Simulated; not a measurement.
Zone-centre modes in Si

Method: DFT PBE+D3(BJ), scalar-relativistic, plane waves, PAW. The runs took a 420 eV cutoff, a Γ-centred 24×24×26 mesh and Gaussian smearing (0.15 eV). No spin polarisation.

The undisturbed cell (relaxed at this level; this fcc form isn't the usual structure):

```yaml
crystal:
  lattice:
    - [0.00000, -1.90052, -1.90052]
    - [-1.90052, 0.00000, -1.90052]
    - [1.90052, 1.90052, -3.80104]
  atoms:
    - { symbol: Si, position: [0.50000, 0.50000, 0.50000] }
    - { symbol: Si, position: [0.00000, 0.00000, 0.00000] }
```

Harmonic modes by finite displacements of 0.02 Å, without the LO–TO term. The cell doubles the primitive one, so its zone centre also holds the primitive cell's point q = (0, 0, 1/2).

(1) At this geometry, is the structure stable against these modes?

(2) List the wavenumbers in cm⁻¹.

Answers

(1) Yes: no mode is imaginary beyond 10 cm⁻¹, and only the three translations lie near zero.

(2) 0, 0, 0, 33, 33, 312.

Cost: 1 run of about 5.4 core-minutes, on Intel Xeon Processor @ 2.70GHz (shared hosts).